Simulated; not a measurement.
## Sensitivity of the gradients in VOF3 to the input

This input was run with an electronic-structure code:

```yaml
crystal:
  lattice:
    - [5.830825, 0.0, 0.0]
    - [0.0, 5.830825, 0.0]
    - [0.0, 0.0, 8.17585]
  atoms:
    - { symbol: V, position: [0.001095, 0.274035, 0.020406] }
    - { symbol: V, position: [0.274035, 0.998905, 0.770406] }
    - { symbol: V, position: [0.725965, 0.001095, 0.270406] }
    - { symbol: V, position: [0.998905, 0.725965, 0.520406] }
    - { symbol: O, position: [0.022215, 0.769241, 0.723789] }
    - { symbol: O, position: [0.230759, 0.022215, 0.973789] }
    - { symbol: O, position: [0.769241, 0.977785, 0.473789] }
    - { symbol: O, position: [0.977785, 0.230759, 0.223789] }
    - { symbol: F, position: [0.015654, 0.219401, 0.769043] }
    - { symbol: F, position: [0.224424, 0.534244, 0.480123] }
    - { symbol: F, position: [0.225507, 0.472927, 0.008965] }
    - { symbol: F, position: [0.219401, 0.984346, 0.519043] }
    - { symbol: F, position: [0.465756, 0.224424, 0.730123] }
    - { symbol: F, position: [0.472927, 0.774493, 0.758965] }
    - { symbol: F, position: [0.527073, 0.225507, 0.258965] }
    - { symbol: F, position: [0.534244, 0.775576, 0.230123] }
    - { symbol: F, position: [0.780599, 0.015654, 0.019043] }
    - { symbol: F, position: [0.774493, 0.527073, 0.508965] }
    - { symbol: F, position: [0.775576, 0.465756, 0.980123] }
    - { symbol: F, position: [0.984346, 0.780599, 0.269043] }
kpoints:
  mp_grid: { grid: [4, 4, 3] }
scf:
  occupations: { method: fermi_dirac, width: 0.02 }
  mixing: { preconditioner: kerker }
hamiltonian:
  xc: pbe
  pseudopotentials: { kind: paw }
  hubbard: { sites: [{ species: V, l: d, u_eff: 1.0 }], double_counting: fll }
output:
  forces: true
  stress: true
  populations: true
  efg:
    quadrupole_moments_barn: { V: -0.052, O: -0.02558 }
    contact_densities: true
```

It converged. Of its output the block on the nuclei alone is shown, without the SCF iterations, energies, forces and stress (one atom of each set):

```
--- PAW observables at the nuclei: V_zz in 10²¹ V/m², potentials from the cell's mean, atoms counted from 1 ---
  atom   1  V  V_zz =    -4.705254   η = 0.7155   by run symmetry: allowed   C_q = +5.9162 MHz
            electrostatic potential = -2680.749265 V   contact ρ = 66016.927747 e/Å³
  atom   5  O  V_zz =    -1.162038   η = 0.8626   by run symmetry: allowed   C_q = +0.7187 MHz
            electrostatic potential = -616.634945 V   contact ρ = 2161.075855 e/Å³
  atom   9  F  V_zz =    -6.419505   η = 0.8202   by run symmetry: allowed
            electrostatic potential = -733.823029 V   contact ρ = 3128.548534 e/Å³
  atom  10  F  V_zz =    +8.042409   η = 0.4137   by run symmetry: allowed
            electrostatic potential = -733.530391 V   contact ρ = 3130.277605 e/Å³
  atom  11  F  V_zz =    +6.321537   η = 0.2310   by run symmetry: allowed
            electrostatic potential = -733.357610 V   contact ρ = 3130.264834 e/Å³
```

Task: Can these gradients be trusted, and how do they compare with a run on standard settings?

Result: As results of these settings, within the limits told below. Against the standard input the change is `hamiltonian.hubbard`: not typed → {sites: [{species: V, l: d, u_eff: 1.0}], double_counting: fll}; `scf.mixing.preconditioner`: not typed → kerker. A site carries the number of its first atom; V_zz in 10²¹ V/m².

| site | V_zz standard | η standard | V_zz here | η here |
| --- | --- | --- | --- | --- |
| V | -4.59 | 0.70 | -4.71 | 0.72 |
| O | -1.30 | 0.85 | -1.16 | 0.86 |
| F9 | -6.29 | 0.84 | -6.42 | 0.82 |
| F10 | 7.85 | 0.47 | 8.04 | 0.41 |
| F11 | 6.12 | 0.27 | 6.32 | 0.23 |

The largest change of V_zz is on F11, from 6.12 to 6.32. In per cent, |V_zz| changes by +3 on V, -11 on O, +2 to +3 on F (all sites that start above 0.5). SCF iterations: 10 and 18.

On the reference run: The largest force is 1.0 eV/Å, so the atoms aren't at the calculated equilibrium and relaxing them would move these values.

Time and hardware: of two timed runs behind this (inputs of 20 atoms), the shorter took 56 s of wall time and the longer 90 s, on one thread of Arm Neoverse V1. Launch command: `dft run input.yaml --threads 1 --pin off --max-ram 2560MiB --backend cpu --events-out ev --progress --plain --runs-dir out`. The hosts were shared, and the program was a development build.
